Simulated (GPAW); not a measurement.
# TePd (P6_3/mmc) in GPAW: reference runs

Reference runs on TePd: the cell as given and a disturbed copy.

Everything below comes from runs of GPAW 26.7.0. Logs are shortened: lines on timing, memory, paths and dates and some standing lists are left out, and cuts for length are marked. The log counts tension as positive stress, the text compression.

## Step 1: Starting point

It takes space group P6_3/mmc (No. 194, hexagonal). The conventional cell has a = 4.152 Å, b = 4.152 Å, c = 5.672 Å, α = 90.00°, β = 90.00°, γ = 120.00°. Around Te (site symmetry -6m2) lie 6 Pd at 2.79 Å. Around Pd (site symmetry -3m) lie 6 Te at 2.79 Å and 2 Pd at 2.84 Å.

## Step 2: Single point, PBEsol (atoms moved at random, drawn with an rms of 0.05 Å)

The input, run.py:

```python
from ase import Atoms
from ase.dft.bandgap import bandgap
from ase.io import write
from ase.units import GPa
from ase.parallel import parprint
from gpaw import GPAW, PW, setup_paths

setup_paths.insert(0, '.')

atoms = Atoms(['Te', 'Te', 'Pd', 'Pd'],
              cell=[[4.1521, 0.0, 0.0],
                    [-2.07605, 3.5958240791, 0.0],
                    [0.0, 0.0, 5.6719]],
              scaled_positions=[[0.669435, 0.337275, 0.748934],
                                [0.335467, 0.667464, 0.243508],
                                [0.015285, 0.011723, 0.508757],
                                [-0.013587, 0.004649, 0.000515]],
              pbc=True)

calc = GPAW(mode=PW(600),
            xc='PBEsol',
            kpts={'size': (7, 7, 5), 'gamma': True},
            occupations={'name': 'fermi-dirac', 'width': 0.05},
            nbands=39,
            convergence={'density': 1e-05, 'energy': 1e-05},
            maxiter=150,
            txt='gpaw.txt')
atoms.calc = calc
energy = atoms.get_potential_energy()
forces = atoms.get_forces()
stress = atoms.get_stress()
calc.write('gs.gpw')
write('result.traj', atoms)
parprint(f'Energy: {energy:.6f} eV')
parprint('Forces (eV/A):')
parprint(forces.round(4))
parprint('Stress (GPa):', (stress / GPa).round(3))
parprint('Fermi level:', round(calc.get_fermi_level(), 4), 'eV')
parprint(f'Gap: {bandgap(calc)[0]:.4f} eV, direct: {bandgap(calc, direct=True)[0]:.4f} eV')
```

Potentials or basis: PAW data sets generated in the run's folder for this functional, pw.

Launch:

```
$ gpaw-setup -f PBEsol Pd Te
$ OMP_NUM_THREADS=1 mpirun -n 4 gpaw python run.py
```

gpaw.txt:

```text
__  _  _
 | _ |_)|_||  |
 |__||  | ||/\| - 26.7.0

Input parameters:
  mode=PW(ecut=600.0),
  convergence={'density': 1e-05, 'energy': 1e-05},
  kpts=MonkhorstPack(size=(7, 7, 5), gamma=True),
  maxiter=150,
  nbands=39,
  occupations=Occupations(name='fermi-dirac', width=0.05),
  xc=XC(name='PBEsol')

Diagonalizing LCAO Hamiltonian
Converting LCAO to pw mode

             Te

       PdTe

       Pd

Atoms  # Å, Bohr magnetons
|   | symbol |         x |        y |        z |    initial magnetic moments |
|---|--------|-----------|----------|----------|-----------------------------|
| 0 |     Te |  2.079361 | 1.212782 | 4.247879 | ( 0.0000,  0.0000,  0.0000) |
| 1 |     Te |  0.007204 | 2.400083 | 1.381153 | ( 0.0000,  0.0000,  0.0000) |
| 2 |     Pd |  0.039127 | 0.042154 | 2.885619 | ( 0.0000,  0.0000,  0.0000) |
| 3 |     Pd | -0.066066 | 0.016717 | 0.002921 | ( 0.0000,  0.0000,  0.0000) |

Unit cell  # Å
| periodic |         x |        y |        z |  lengths |     angles |
|----------|-----------|----------|----------|----------|------------|
|      yes |  4.152100 | 0.000000 | 0.000000 | 4.152100 |  90.000000 |
|      yes | -2.076050 | 3.595824 | 0.000000 | 4.152100 |  90.000000 |
|      yes |  0.000000 | 0.000000 | 5.671900 | 5.671900 | 120.000000 |

Number of symmetries: 1
Symmetry operations  # r_c * U_cc + t_c -> r_c
|   | kind |            matrix            |
|---|------|------------------------------|
| 0 |  E   |  1, 0, 0,  0, 1, 0,  0, 0, 1 |

BZ-sampling:
  Number of BZ points: 245
  Number of IBZ points: 123

  Monkhorst-Pack size: [7, 7, 5]
  Monkhorst-Pack shift: [0, 0, 0]

K-points  # in reciprocal-cell coordinates
|     |                                coordinates |     weight |
|-----|--------------------------------------------|------------|
|   0 | (  0.00000000,   0.00000000,   0.00000000) | 0.00408163 |
|   1 | (  0.00000000,   0.00000000,   0.20000000) | 0.00816327 |
|   2 | (  0.00000000,   0.00000000,   0.40000000) | 0.00816327 |
|   3 | (  0.00000000,   0.14285714,  -0.40000000) | 0.00816327 |
|   4 | (  0.00000000,   0.14285714,  -0.20000000) | 0.00816327 |
|   5 | (  0.00000000,   0.14285714,   0.00000000) | 0.00816327 |
|   6 | (  0.00000000,   0.14285714,   0.20000000) | 0.00816327 |
|   7 | (  0.00000000,   0.14285714,   0.40000000) | 0.00816327 |
|   8 | (  0.00000000,   0.28571429,  -0.40000000) | 0.00816327 |
|   9 | (  0.00000000,   0.28571429,  -0.20000000) | 0.00816327 |
| ... |                                            |            |
| 122 | (  0.42857143,   0.42857143,   0.40000000) | 0.00816327 |

Plane wave coefficients: 2846
Cutoff: 600.0 eV

Spin-components: 1 (collinear spins)
Bands:           39
Projectors:      22
Spin-degeneracy: 2
Datatype:        complex128

Parallelization:
  kpt:    4
  domain: 1
  band:   1

Density:
  Valence electrons: 44.0
  Components: 1
  Grid points: [24 24 35]
  Charge: 0.0  # |e|

Potential:
  Grid points: [24 24 35]

species:
  Te:
    name:    Tellurium
    Z:       52.0
    valence: 6
    core:    46
    charge:  0.0  # [|e|]
    compensation charges:
      type: gauss
      rc: 0.36  # [Å]
      lmax: 2
    cutoffs:
      filter: 2.09  # [Å]
      core: 3.17  # [Å]
    projectors
    | kind |    occ | energy [eV] | rcut [Å] |
    |------|--------|-------------|----------|
    |   5s |  2.000 |     -15.132 |    1.180 |
    |   5p |  4.000 |      -5.970 |    1.196 |
    |    s |        |      12.080 |    1.180 |
    |    p |        |      21.241 |    1.196 |
    |    d |        |       0.000 |    1.238 |

    Using partial waves for Te as LCAO basis

  Pd:
    name:    Palladium
    Z:       46.0
    valence: 16
    core:    30
    charge:  0.0  # [|e|]
    compensation charges:
      type: gauss
      rc: 0.38  # [Å]
      lmax: 2
    cutoffs:
      filter: 2.38  # [Å]
      core: 2.28  # [Å]
    projectors
    | kind |    occ | energy [eV] | rcut [Å] |
    |------|--------|-------------|----------|
    |   5s |  0.000 |      -3.290 |    1.228 |
    |   4p |  6.000 |     -51.151 |    1.360 |
    |   5p |  0.000 |      -0.235 |    1.360 |
    |   4d | 10.000 |      -4.049 |    1.228 |
    |    s |        |      23.922 |    1.228 |
    |    d |        |      23.162 |    1.228 |

    Using partial waves for Pd as LCAO basis

Reference energy: -643745.017528  # eV

eigensolver:
  PPCG
  Converge bands: occupied
  niter=2

density mixing:
  MSR1-Mixer
  Pratt-step length: 0.05
  Maximum mixing coefficient: 0.75
  Old densities: 10
  SVD Regularization: 0.005
  Good broyden scale: 1.0
  Trust region scale: 1.0
  Backstep threshold: 4.0
  History deletion threshold: 6.0
  Fourier metric: weight=20.0, sigma=0.015

occupation numbers:
  Fermi-Dirac:
    width: 0.0500  # eV

poisson solver:
  ecut: 4800.0  # eV

xc functional:
  name: PBEsol with 2 nearest neighbor stencil

convergence criteria:
- Maximum integral of absolute [dens]ity change: 1e-05 electrons / valence electron
- Maximum [total energy] change in last 3 cyles: 1e-05 eV / valence electron
- Maximum integral of absolute [eigenst]ate change: 4e-08 eV^2 / valence electron
maximum number of iterations: 150

SCF iterations
|iter     | |      energy | eigst |  dens |
|---------|-|-------------|-------|-------|
|iter:   1| |  -21.170099 | +0.70 |       |
|iter:   2| |  -20.109151 | -1.08 | -0.96 |
|iter:   3| |  -18.273731 | -0.62 | -1.03 |
|iter:   4| |  -17.934770 | -1.79 | -1.54 |
|iter:   5| |  -17.915673 | -2.87 | -1.85 |
|iter:   6| |  -17.895868 | -3.17 | -1.97 |
|iter:   7| |  -17.895057 | -4.27 | -2.76 |
|iter:   8| |  -17.895007 | -5.15 | -3.23 |
|iter:   9| |  -17.894993c| -5.86 | -3.54 |
|iter:  10| |  -17.894994c| -6.92 | -4.09 |
|iter:  11| |  -17.894994c| -8.11c| -4.78 |
|iter:  12| |  -17.894995c| -8.52c| -5.49c|

Converged in 12 steps
Energy contributions relative to reference atoms: (reference = -643745.017528)

Energy contributions:
  Kinetic:           4.537009
  Coulomb:         -11.900404
  Zero:             -0.224328
  External:          0.000000
  Xc:              -10.298503
  Entropy:          -0.017536
  Spinorbit:         0.000000
  ----------------------------
  Free energy:     -17.903762
  Extrapolated:    -17.894995

dipole moment: (12.035532, -20.568935, -16.889036)  # |e|*Ang

Fermi level: 8.819
Eigenvalues  # (at kpt = [0.000, 0.000, 0.000])
| band index |      eig [eV] | occ [0-2] |
|------------|---------------|-----------|
|          0 |       -41.678 |     2.000 |
|        ... |               |           |
|         13 |         5.095 |     2.000 |
|         14 |         5.541 |     2.000 |
|         15 |         5.543 |     2.000 |
|         16 |         6.546 |     2.000 |
|         17 |         6.582 |     2.000 |
|         18 |         7.710 |     2.000 |
[... 8 lines left out ...]
|         27 |        14.016 |     0.000 |
|         28 |        16.937 |     0.000 |
|        ... |               |           |
|         38 |        20.712 |     0.000 |

No gap
No difference between direct/indirect transitions

Forces  # eV/Ang
|        x |        y |        z |
|----------|----------|----------|
| -0.03381 |  0.07421 |  0.02949 |  # Te   0
| -0.12168 |  0.07331 |  0.23562 |  # Te   1
| -0.04925 | -0.09809 | -0.40559 |  # Pd   2
|  0.20472 | -0.04944 |  0.14041 |  # Pd   3

Stress tensor  # eV/Ang^3
|         x |         y |         z |
|-----------|-----------|-----------|
|  0.003246 | -0.001117 | -0.000050 |
| -0.001117 |  0.004290 |  0.000057 |
| -0.000050 |  0.000057 |  0.008788 |

# Writing to gs.gpw (mode='')
```

Run time: 38 s. Hardware: 4 MPI ranks of AMD EPYC 9R45 (Zen 5), shared host; peak memory 0.27 GiB.

What came out:

| Item | Value |
| --- | --- |
| Free energy | -17.9038 eV |
| Pressure | -0.9 GPa |
| Largest force | 0.420 eV/Å |
| Band gap on the k mesh | none (metal or under the smearing width) |

Forces on the atoms (eV/Å):
```
Te  -0.034  0.074  0.029
Te  -0.122  0.073  0.236
Pd  -0.049 -0.098 -0.406
Pd   0.205 -0.049  0.140
```

Stress tensor (GPa, compression positive):
```
-0.52  0.18  0.01
 0.18 -0.69 -0.01
 0.01 -0.01 -1.41
```

Levels at points of the mesh, in eV from the Fermi level:
```csv
k point,band 20,band 21,band 22,band 23,band 24,band 25
"(0.00, 0.00, 0.00)",-1.09,-0.31,0.44,1.72,1.76,2.28
```

## Step 3: Single point, PBEsol

The input, run.py:

```python
from ase import Atoms
from ase.dft.bandgap import bandgap
from ase.io import write
from ase.units import Bohr, GPa
from gpaw import GPAW, PW, setup_paths
from gpaw.elf import elf_from_dft_calculation

setup_paths.insert(0, '.')

atoms = Atoms(['Te', 'Te', 'Pd', 'Pd'],
              cell=[[4.1521, 0.0, 0.0],
                    [-2.07605, 3.5958240791, 0.0],
                    [0.0, 0.0, 5.6719]],
              scaled_positions=[[0.6666666667, 0.3333333333, 0.75],
                                [0.3333333333, 0.6666666667, 0.25],
                                [0.0, 0.0, 0.5],
                                [0.0, 0.0, 0.0]],
              pbc=True)

calc = GPAW(mode=PW(600),
            xc='PBEsol',
            kpts={'size': (7, 7, 5), 'gamma': True},
            occupations={'name': 'fermi-dirac', 'width': 0.05},
            nbands=39,
            convergence={'density': 1e-05, 'energy': 1e-05},
            maxiter=150,
            txt='gpaw.txt')
atoms.calc = calc
energy = atoms.get_potential_energy()
forces = atoms.get_forces()
stress = atoms.get_stress()
calc.write('gs.gpw')
write('result.traj', atoms)
print(f'Energy: {energy:.6f} eV')
print('Forces (eV/A):')
print(forces.round(4))
print('Stress (GPa):', (stress / GPa).round(3))
print('Fermi level:', round(calc.get_fermi_level(), 4), 'eV')
print(f'Gap: {bandgap(calc)[0]:.4f} eV, direct: {bandgap(calc, direct=True)[0]:.4f} eV')

# fields on the real-space grid
write('density.cube', atoms, data=calc.get_pseudo_density() * Bohr**3)
write('potential.cube', atoms, data=calc.get_electrostatic_potential())
write('elf.cube', atoms, data=elf_from_dft_calculation(calc).data)
```

Potentials or basis: PAW data sets generated in the run's folder for this functional, pw.

Launch:

```
$ gpaw-setup -f PBEsol Pd Te
$ OMP_NUM_THREADS=1 python run.py
```

Run time: 74 s. Hardware: 1 thread of Arm Neoverse V2, shared host; peak memory 0.23 GiB.

It converged, with:

```yaml
Free_energy: -17.9280 eV
Pressure: -1.1 GPa
Band_gap_on_the_k_mesh: none (metal or under the smearing width)
```

Stress tensor (GPa, compression positive):
```
-0.86  0.00  0.00
 0.00 -0.86  0.00
 0.00  0.00 -1.57
```

Levels at points of the mesh, in eV from the Fermi level:
```tsv
k point	band 18	band 19	band 20	band 21	band 22	band 23	band 24	band 25	band 26	band 27
(0.00, 0.00, 0.00)	-2.20	-1.14	-1.14	-0.30	0.44	1.75	1.75	2.25	3.26	5.16
```
